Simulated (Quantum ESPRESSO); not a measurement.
# TaIn2Se2 in Quantum ESPRESSO: notebook

Aim: see how the results for TaIn2Se2 move with the level of theory and the settings. Levels: LDA, PBEsol, PBE, RPBE, revPBE. Tasks: work function.

All numbers are computed with Quantum ESPRESSO 7.5; they aren't measurements. Logs are shortened: lines on timing, memory, paths and dates and some standing lists are left out, and cuts for length are marked.

### 1 The slab as given

The cell holds a slab with vacuum, 5 atoms: a = 3.441 Å, b = 3.441 Å, c = 24.348 Å, α = 90.00°, β = 90.00°, γ = 120.00°.

### 2 Work function, LDA

pw.in

```
&CONTROL
  calculation = 'scf'
  prefix = 'pwscf'
  outdir = './tmp'
  pseudo_dir = './pseudo'
  tprnfor = .true.
  disk_io = 'low'
/
&SYSTEM
  ibrav = 0
  celldm(1) = 8
  nat = 5
  ntyp = 3
  ecutwfc = 75
  nbnd = 43
  input_dft = 'pz'
  occupations = 'smearing'
  smearing = 'fd'
  degauss = 0.00367493
/
&ELECTRONS
  conv_thr = 5d-09
  electron_maxstep = 150
  mixing_beta = 0.3
  mixing_mode = 'local-TF'
/
ATOMIC_SPECIES
In   114.8180 In_ONCV_PBE-1.2.upf
Se    78.9710 Se_ONCV_PBE-1.2.upf
Ta   180.9479 Ta_ONCV_PBE-1.2.upf
CELL_PARAMETERS alat
  0.8128135376883  -0.0000000000000   0.0000000000000
 -0.4064067688643   0.7039171721760   0.0000000000000
  0.0000000000000   0.0000000000000   5.7513568891346
ATOMIC_POSITIONS crystal
In     0.3333333300    0.6666666600    0.3080348300
Se     0.3333333300    0.6666666600    0.4320148478
Ta     0.6666666700    0.3333333400    0.5000000000
Se     0.3333333300    0.6666666600    0.5679851522
In     0.3333333300    0.6666666600    0.6919651700
K_POINTS automatic
7 7 1 0 0 0
```

pp_density.in

```
&INPUTPP
  prefix = 'pwscf'
  outdir = './tmp'
  filplot = 'density.dat'
  plot_num = 0
/
&PLOT
  nfile = 1
  filepp(1) = 'density.dat'
  iflag = 3
  output_format = 6
  fileout = 'density.cube'
/
```

pp_potential.in

```
&INPUTPP
  prefix = 'pwscf'
  outdir = './tmp'
  filplot = 'potential.dat'
  plot_num = 11
/
&PLOT
  nfile = 1
  filepp(1) = 'potential.dat'
  iflag = 3
  output_format = 6
  fileout = 'potential.cube'
/
```

pp_elf.in

```
&INPUTPP
  prefix = 'pwscf'
  outdir = './tmp'
  filplot = 'elf.dat'
  plot_num = 8
/
&PLOT
  nfile = 1
  filepp(1) = 'elf.dat'
  iflag = 3
  output_format = 6
  fileout = 'elf.cube'
/
```

Potentials or basis: SG15 PBE 1.2.

Launch:

```sh
> OMP_NUM_THREADS=1 mpirun -n 2 pw.x -nk 2 -in pw.in > pw.out
> OMP_NUM_THREADS=1 mpirun -n 1 pp.x -in pp_density.in > pp_density.out
> OMP_NUM_THREADS=1 mpirun -n 1 pp.x -in pp_potential.in > pp_potential.out
> OMP_NUM_THREADS=1 mpirun -n 1 pp.x -in pp_elf.in > pp_elf.out
```

pw.out:

```text
This program is part of the open-source Quantum ESPRESSO suite
     for quantum simulation of materials; please cite
         "P. Giannozzi et al., J. Phys.:Condens. Matter 21 395502 (2009);
         "P. Giannozzi et al., J. Phys.:Condens. Matter 29 465901 (2017);
         "P. Giannozzi et al., J. Chem. Phys. 152 154105 (2020);
     in publications or presentations arising from this work. More details at

     IMPORTANT: XC functional enforced from input :
     Exchange-correlation= PZ
                           (   1   1   0   0   0   0   0)
     Any further DFT definition will be discarded
     Please, verify this is what you really want

     Message from routine setup:
     using ibrav=0 with symmetry is DISCOURAGED, use correct ibrav instead

     K-points division:     npool     =       2
     Subspace diagonalization in iterative solution of the eigenvalue problem:
     a serial algorithm will be used

     G-vector sticks info
     --------------------
     sticks:   dense  smooth     PW     G-vecs:    dense   smooth      PW
     Sum         859     859    253               147511   147511   22623

     Using Slab Decomposition

     bravais-lattice index     =            0
     lattice parameter (alat)  =       8.0000  a.u.
     unit-cell volume          =    1684.8171 (a.u.)^3
     number of atoms/cell      =            5
     number of atomic types    =            3
     number of electrons       =        65.00
     number of Kohn-Sham states=           43
     kinetic-energy cutoff     =      75.0000  Ry
     charge density cutoff     =     300.0000  Ry
     scf convergence threshold =      5.0E-09
     mixing beta               =       0.3000
     number of iterations used =            8  local-TF  mixing
     Exchange-correlation= PZ
                           (   1   1   0   0   0   0   0)

     celldm(1)=   8.000000  celldm(2)=   0.000000  celldm(3)=   0.000000
     celldm(4)=   0.000000  celldm(5)=   0.000000  celldm(6)=   0.000000

     crystal axes: (cart. coord. in units of alat)
               a(1) = (   0.812814  -0.000000   0.000000 )
               a(2) = (  -0.406407   0.703917   0.000000 )
               a(3) = (   0.000000   0.000000   5.751357 )

     reciprocal axes: (cart. coord. in units 2 pi/alat)
               b(1) = (  1.230294  0.710311 -0.000000 )
               b(2) = (  0.000000  1.420622 -0.000000 )
               b(3) = ( -0.000000 -0.000000  0.173872 )

     PseudoPot. # 1 for In read from file:
     In_ONCV_PBE-1.2.upf
     Pseudo is Norm-conserving, Zval = 13.0
     Generated using ONCVPSP code by D. R. Hamann
     Using radial grid of  602 points,  6 beta functions with:
                l(1) =   0
                l(2) =   0
                l(3) =   1
                l(4) =   1
                l(5) =   2
                l(6) =   2

     PseudoPot. # 2 for Se read from file:
     Se_ONCV_PBE-1.2.upf
     Pseudo is Norm-conserving, Zval =  6.0
     Generated using ONCVPSP code by D. R. Hamann
     Using radial grid of  602 points,  6 beta functions with:
                l(1) =   0
                l(2) =   0
                l(3) =   1
                l(4) =   1
                l(5) =   2
                l(6) =   2

     PseudoPot. # 3 for Ta read from file:
     Ta_ONCV_PBE-1.2.upf
     Pseudo is Norm-conserving, Zval = 27.0
     Generated using ONCVPSP code by D. R. Hamann
     Using radial grid of  602 points,  8 beta functions with:
                l(1) =   0
                l(2) =   0
                l(3) =   1
                l(4) =   1
                l(5) =   2
                l(6) =   2
                l(7) =   3
                l(8) =   3

     atomic species   valence    mass     pseudopotential
     In               13.00   114.81800     In( 1.00)
     Se                6.00    78.97100     Se( 1.00)
     Ta               27.00   180.94790     Ta( 1.00)

     12 Sym. Ops. (no inversion) found

   Cartesian axes

     site n.     atom                  positions (alat units)
         1        In     tau(   1) = (  -0.0000000   0.4692781   1.7716182  )
         2        Se     tau(   2) = (  -0.0000000   0.4692781   2.4846716  )
         3        Ta     tau(   3) = (   0.4064068   0.2346391   2.8756784  )
         4        Se     tau(   4) = (  -0.0000000   0.4692781   3.2666853  )
         5        In     tau(   5) = (  -0.0000000   0.4692781   3.9797386  )

     number of k points=     8  Fermi-Dirac smearing, width (Ry)=  0.0037
                       cart. coord. in units 2pi/alat
        k(    1) = (   0.0000000   0.0000000   0.0000000), wk =   0.0408163
        k(    2) = (   0.0000000   0.2029460   0.0000000), wk =   0.2448980
        k(    3) = (   0.0000000   0.4058919   0.0000000), wk =   0.2448980
        k(    4) = (   0.0000000   0.6088379   0.0000000), wk =   0.2448980
        k(    5) = (   0.1757564   0.3044189   0.0000000), wk =   0.2448980
        k(    6) = (   0.1757564   0.5073649   0.0000000), wk =   0.4897959
        k(    7) = (   0.1757564   0.7103108   0.0000000), wk =   0.2448980
        k(    8) = (   0.3515127   0.6088379   0.0000000), wk =   0.2448980

     Dense  grid:   147511 G-vectors     FFT dimensions: (  36,  36, 256)

     Initial potential from superposition of free atoms

     starting charge      64.6656, renormalised to      65.0000

     negative rho (up, down):  5.731E-04 0.000E+00
     Starting wfcs are random

     Self-consistent Calculation

     iteration #  1     ecut=    75.00 Ry     beta= 0.30
     Davidson diagonalization with overlap
     ethr =  1.00E-02,  avg # of iterations = 15.0

     Threshold (ethr) on eigenvalues was too large:
     Diagonalizing with lowered threshold

     Davidson diagonalization with overlap
     ethr =  7.94E-04,  avg # of iterations =  1.1

     negative rho (up, down):  1.465E-03 0.000E+00

     total energy              =    -742.60449956 Ry
     estimated scf accuracy    <       0.50256792 Ry

     iteration #  2     ecut=    75.00 Ry     beta= 0.30
     Davidson diagonalization with overlap
     ethr =  7.73E-04,  avg # of iterations =  2.0

     negative rho (up, down):  4.704E-03 0.000E+00

     total energy              =    -742.54075406 Ry
     estimated scf accuracy    <       0.25004720 Ry

     iteration #  3     ecut=    75.00 Ry     beta= 0.30
     Davidson diagonalization with overlap
     ethr =  3.85E-04,  avg # of iterations =  2.8

     negative rho (up, down):  4.843E-03 0.000E+00

     total energy              =    -742.57079288 Ry
     estimated scf accuracy    <       0.03235270 Ry

     iteration #  4     ecut=    75.00 Ry     beta= 0.30
     Davidson diagonalization with overlap
     ethr =  4.98E-05,  avg # of iterations =  3.5
[... 87 lines left out ...]
     iteration # 14     ecut=    75.00 Ry     beta= 0.30
     Davidson diagonalization with overlap
     ethr =  7.84E-10,  avg # of iterations =  2.9

     negative rho (up, down):  3.360E-06 0.000E+00

     total energy              =    -742.56752318 Ry
     estimated scf accuracy    <       0.00000016 Ry

     iteration # 15     ecut=    75.00 Ry     beta= 0.30
     Davidson diagonalization with overlap
     ethr =  2.52E-10,  avg # of iterations =  2.5

     total energy              =    -742.56752320 Ry
     estimated scf accuracy    <       0.00000001 Ry

     iteration # 16     ecut=    75.00 Ry     beta= 0.30
     Davidson diagonalization with overlap
     ethr =  1.77E-11,  avg # of iterations =  2.9

     End of self-consistent calculation

          k = 0.0000 0.0000 0.0000 ( 18385 PWs)   bands (ev):

   -64.2262 -30.6161 -30.5284 -30.5284 -15.5537 -15.5290 -15.5290 -15.5239
   -15.4697 -15.4697 -15.4560 -10.9346 -10.5956 -10.4959 -10.4759 -10.4759
   -10.4759 -10.4759 -10.3542 -10.3542 -10.3542 -10.3542  -9.6544  -3.8440
    -3.4342  -1.9478   0.9099   1.4554   1.4554   2.5045   2.5045   2.9099
     4.7328   5.0595   6.6432   6.6432   6.7368   6.7368   7.2276   7.7169
     7.9837   8.8910  10.0667

          k = 0.0000 0.2029 0.0000 ( 18427 PWs)   bands (ev):

   -64.2245 -30.6072 -30.5717 -30.5383 -15.5505 -15.5299 -15.5276 -15.5267
   -15.4714 -15.4701 -15.4545 -10.7391 -10.5685 -10.4898 -10.4817 -10.4325
   -10.4325 -10.4081 -10.3802 -10.3746 -10.3598 -10.3598  -9.5382  -3.5000
    -3.1092  -1.6123   0.5616   0.7728   1.6645   2.0280   2.0661   3.1594
     4.6344   4.8423   6.5150   6.5472   6.5587   7.1418   7.6899   8.0908
     8.8258   9.5490   9.8550

          k = 0.0000 0.4059 0.0000 ( 18434 PWs)   bands (ev):

   -64.2207 -30.6677 -30.5871 -30.5606 -15.5435 -15.5331 -15.5321 -15.5247
   -15.4751 -15.4708 -15.4511 -10.5716 -10.5630 -10.4623 -10.4451 -10.4352
   -10.4348 -10.3724 -10.3724 -10.3331 -10.3331  -9.9151  -9.2503  -2.5436
    -2.1526  -1.0979  -0.6122  -0.0117   1.3369   1.5161   2.0913   3.0500
     4.7106   5.2484   6.0680   6.1990   6.3674   6.9134   7.3322   7.8492
     8.6420   9.1004   9.6363

          k = 0.0000 0.6088 0.0000 ( 18460 PWs)   bands (ev):

   -64.2177 -30.7433 -30.5783 -30.5709 -15.5381 -15.5378 -15.5339 -15.5223
   -15.4780 -15.4714 -15.4484 -10.5893 -10.5887 -10.4802 -10.4801 -10.3901
   -10.3861 -10.3825 -10.3825 -10.2516 -10.2516  -9.3156  -8.9836  -2.2876
    -1.2551  -1.2172  -0.4226   0.4162   0.8844   1.5934   2.3468   2.6982
     3.0807   3.1811   6.1714   6.3723   6.6813   7.1641   7.9898   8.0280
     8.0733   9.2769   9.5774
[... 12 lines left out ...]
   -64.2184 -30.7088 -30.5926 -30.5746 -15.5392 -15.5369 -15.5327 -15.5237
   -15.4766 -15.4721 -15.4491 -10.5325 -10.5308 -10.4603 -10.4600 -10.4346
   -10.4301 -10.3912 -10.3912 -10.2934 -10.2923  -9.4716  -9.0443  -1.8619
    -1.4434  -1.3090  -0.5613   0.0042   0.6917   1.3380   1.6892   3.2586
     4.6188   4.6349   5.3229   6.0143   6.6937   7.0408   7.2099   7.5197
     7.8282   8.5641   9.2866

          k = 0.1758 0.7103 0.0000 ( 18527 PWs)   bands (ev):

   -64.2169 -30.7407 -30.6073 -30.5665 -15.5397 -15.5361 -15.5334 -15.5227
   -15.4779 -15.4725 -15.4477 -10.5438 -10.5435 -10.4778 -10.4778 -10.3999
   -10.3999 -10.3840 -10.3820 -10.2724 -10.2724  -9.1368  -8.8984  -2.1596
    -1.2526  -1.0031  -0.1346   0.6623   0.9697   1.3158   2.0007   2.3452
     2.5041   3.6022   6.3461   6.6462   6.7234   6.9526   7.0219   7.6831
     7.8583   8.0590   8.6221

          k = 0.3515 0.6088 0.0000 ( 18551 PWs)   bands (ev):

   -64.2165 -30.7126 -30.6475 -30.5645 -15.5405 -15.5353 -15.5323 -15.5237
   -15.4768 -15.4741 -15.4475 -10.4597 -10.4597 -10.4348 -10.4334 -10.4316
   -10.4316 -10.4245 -10.4245 -10.3227 -10.3224  -9.0658  -8.8565  -1.6067
    -1.2668  -0.9501  -0.1879  -0.0490   0.5821   1.2223   1.9136   3.4690
     3.7125   4.0401   4.7382   4.7993   5.8923   6.6358   6.8882   7.4205
     8.3353   8.8767   9.3012

     the Fermi energy is     3.6709 ev

!    total energy              =    -742.56752320 Ry
     estimated scf accuracy    <          1.6E-09 Ry
     smearing contrib. (-TS)   =      -0.00109887 Ry
     internal energy E=F+TS    =    -742.56642433 Ry

     The total energy is F=E-TS. E is the sum of the following terms:
     one-electron contribution =   -4037.88114861 Ry
     hartree contribution      =    2040.11245870 Ry
     xc contribution           =     -75.30844954 Ry
     ewald contribution        =    1330.51071511 Ry

     convergence has been achieved in  16 iterations

     Forces acting on atoms (cartesian axes, Ry/au):

     atom    1 type  1   force =     0.00000000   -0.00000000    0.01608880
     atom    2 type  2   force =     0.00000000   -0.00000000    0.00101027
     atom    3 type  3   force =     0.00000000   -0.00000000    0.00000000
     atom    4 type  2   force =     0.00000000    0.00000000   -0.00101027
     atom    5 type  1   force =     0.00000000   -0.00000000   -0.01608880

     Total force =     0.022798     Total SCF correction =     0.000169

=------------------------------------------------------------------------------=
   JOB DONE.
=------------------------------------------------------------------------------=
```

Wall time 1.7 min (2 MPI ranks of Arm Neoverse V2, shared host); peak memory 0.62 GiB.

What came out:

```yaml
Free_energy: -10103.1458 eV
Largest_force: 0.414 eV/Å
Band_gap_on_the_k_mesh: none (metal or under the smearing width)
Work_function_of_the_upper_face: 3.87 eV
Work_function_of_the_lower_face: 3.87 eV
```

Forces on the atoms (eV/Å):
```
In   0.000  0.000  0.414
Se   0.000  0.000  0.026
Ta   0.000  0.000  0.000
Se   0.000  0.000 -0.026
In   0.000  0.000 -0.414
```

Caveat: the k mesh is coarse; the potentials were made for another functional, which shifts forces and pressure.

### 3 Work function, PBEsol

pw.in, as its differences from that of step 2:

```diff
@@ -15,3 +15,3 @@
   nbnd = 43
-  input_dft = 'pz'
+  input_dft = 'pbesol'
   occupations = 'smearing'
```

pp_density.in is that of step 2.

pp_potential.in is that of step 2.

pp_elf.in is that of step 2.

Potentials or basis: SG15 PBE 1.2.

Launch:

```sh
> OMP_NUM_THREADS=1 mpirun -n 2 pw.x -nk 2 -in pw.in > pw.out
> OMP_NUM_THREADS=1 mpirun -n 1 pp.x -in pp_density.in > pp_density.out
> OMP_NUM_THREADS=1 mpirun -n 1 pp.x -in pp_potential.in > pp_potential.out
> OMP_NUM_THREADS=1 mpirun -n 1 pp.x -in pp_elf.in > pp_elf.out
```

pw.out:

```text
This program is part of the open-source Quantum ESPRESSO suite
     for quantum simulation of materials; please cite
         "P. Giannozzi et al., J. Phys.:Condens. Matter 21 395502 (2009);
         "P. Giannozzi et al., J. Phys.:Condens. Matter 29 465901 (2017);
         "P. Giannozzi et al., J. Chem. Phys. 152 154105 (2020);
     in publications or presentations arising from this work. More details at

     IMPORTANT: XC functional enforced from input :
     Exchange-correlation= PBESOL
                           (   1   4  10   8   0   0   0)
     Any further DFT definition will be discarded
     Please, verify this is what you really want

     Message from routine setup:
     using ibrav=0 with symmetry is DISCOURAGED, use correct ibrav instead

     K-points division:     npool     =       2
     Subspace diagonalization in iterative solution of the eigenvalue problem:
     a serial algorithm will be used

     G-vector sticks info
     --------------------
     sticks:   dense  smooth     PW     G-vecs:    dense   smooth      PW
     Sum         859     859    253               147511   147511   22623
[... 314 lines left out ...]
   -15.6429 -15.6405 -15.6150 -10.4857 -10.4857 -10.4572 -10.4562 -10.4549
   -10.4549 -10.4517 -10.4517 -10.3489 -10.3487  -8.9363  -8.7154  -1.4160
    -1.0845  -0.7684   0.0300   0.1077   0.7542   1.4576   2.1172   3.6864
     3.9295   4.2539   4.9291   4.9905   6.1269   6.8783   7.1073   7.6512
     8.5655   9.0920   9.4943

     the Fermi energy is     3.8817 ev

!    total energy              =    -742.93575119 Ry
     estimated scf accuracy    <          5.4E-10 Ry
     smearing contrib. (-TS)   =      -0.00105055 Ry
     internal energy E=F+TS    =    -742.93470065 Ry

     The total energy is F=E-TS. E is the sum of the following terms:
     one-electron contribution =   -4038.11667009 Ry
     hartree contribution      =    2040.43828533 Ry
     xc contribution           =     -75.76703099 Ry
     ewald contribution        =    1330.51071511 Ry

     convergence has been achieved in  16 iterations

     Forces acting on atoms (cartesian axes, Ry/au):

     atom    1 type  1   force =     0.00000000   -0.00000000    0.01312424
     atom    2 type  2   force =     0.00000000    0.00000000   -0.01087281
     atom    3 type  3   force =     0.00000000    0.00000000    0.00000000
     atom    4 type  2   force =     0.00000000    0.00000000    0.01087281
     atom    5 type  1   force =     0.00000000   -0.00000000   -0.01312424

     Total force =     0.024102     Total SCF correction =     0.000108

=------------------------------------------------------------------------------=
   JOB DONE.
=------------------------------------------------------------------------------=
```

pp_density.out:

```text
This program is part of the open-source Quantum ESPRESSO suite
     for quantum simulation of materials; please cite
         "P. Giannozzi et al., J. Phys.:Condens. Matter 21 395502 (2009);
         "P. Giannozzi et al., J. Phys.:Condens. Matter 29 465901 (2017);
         "P. Giannozzi et al., J. Chem. Phys. 152 154105 (2020);
     in publications or presentations arising from this work. More details at

     IMPORTANT: XC functional enforced from input :
     Exchange-correlation= PBESOL
                           (   1   4  10   8   0   0   0)
     Any further DFT definition will be discarded
     Please, verify this is what you really want

     G-vector sticks info
     --------------------
     sticks:   dense  smooth     PW     G-vecs:    dense   smooth      PW
     Sum         859     859    253               147511   147511   22623

     Using Slab Decomposition

     Calling punch_plot, plot_num =   0
     Writing data to file  density.dat
     Reading data from file  density.dat

     Writing data to be plotted to file density.cube
     Plot Type: 3D                     Output format: Gaussian cube

=------------------------------------------------------------------------------=
   JOB DONE.
=------------------------------------------------------------------------------=
```

pp_potential.out:

```text
This program is part of the open-source Quantum ESPRESSO suite
     for quantum simulation of materials; please cite
         "P. Giannozzi et al., J. Phys.:Condens. Matter 21 395502 (2009);
         "P. Giannozzi et al., J. Phys.:Condens. Matter 29 465901 (2017);
         "P. Giannozzi et al., J. Chem. Phys. 152 154105 (2020);
     in publications or presentations arising from this work. More details at

     IMPORTANT: XC functional enforced from input :
     Exchange-correlation= PBESOL
                           (   1   4  10   8   0   0   0)
     Any further DFT definition will be discarded
     Please, verify this is what you really want

     G-vector sticks info
     --------------------
     sticks:   dense  smooth     PW     G-vecs:    dense   smooth      PW
     Sum         859     859    253               147511   147511   22623

     Using Slab Decomposition

     Calling punch_plot, plot_num =  11
     Writing data to file  potential.dat
     Reading data from file  potential.dat

     Writing data to be plotted to file potential.cube
     Plot Type: 3D                     Output format: Gaussian cube

=------------------------------------------------------------------------------=
   JOB DONE.
=------------------------------------------------------------------------------=
```

It took 1.7 min on 2 MPI ranks of Arm Neoverse V2, shared host; peak memory 0.62 GiB.

What came out:

| Property | Result |
| --- | --- |
| Free energy | -10108.1558 eV |
| Largest force | 0.337 eV/Å |
| Band gap on the k mesh | none (metal or under the smearing width) |
| Work function of the upper face | 3.63 eV |
| Work function of the lower face | 3.63 eV |

Forces on the atoms (eV/Å):
```
In   0.000  0.000  0.337
Se   0.000  0.000 -0.280
Ta   0.000  0.000  0.000
Se   0.000  0.000  0.280
In   0.000  0.000 -0.337
```

Levels at points of the mesh, in eV from the Fermi level:
```tsv
k point	band 30	band 31	band 32	band 33	band 34	band 35
(0.00, 0.00, 0.00)	-1.19	-1.19	-0.75	1.05	1.40	2.96
```

Caveat: the k mesh is coarse; the potentials were made for another functional, which shifts forces and pressure. The run has no spin-orbit coupling, so splittings on Ta are missing.

(Continued in part 2 of 3.)
